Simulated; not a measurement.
CaC2 (space group C2/c) relaxed with several functionals (plane waves to 420 eV, scalar-relativistic PAW, no spin-orbit coupling, symmetry kept). The database cell has 16.13 Å³/atom; its temperature or method isn't stated, so the comparison with it is no error of the functional. No moments.

| functional | conventional cell | V (Å³/atom) | against the database cell (%) | gap on mesh (eV) | largest moment (μB) |
| --- | --- | --- | --- | --- | --- |
| PBE | a = 6.619 Å, b = 4.156 Å, c = 7.451 Å, α = 90.00°, β = 107.40°, γ = 90.00° | 16.30 | 1.1 | 2.06 | 0.00 |
| LDA | a = 6.421 Å, b = 4.011 Å, c = 7.205 Å, α = 90.00°, β = 105.68°, γ = 90.00° | 14.89 | -7.7 | 1.62 | 0.00 |
| PBE+D3(BJ) | a = 6.541 Å, b = 4.109 Å, c = 7.323 Å, α = 90.00°, β = 106.37°, γ = 90.00° | 15.74 | -2.4 | 1.91 | 0.00 |

Cost: 3 runs of about 5.1 core-minutes in all, on Arm Neoverse V1 (shared hosts).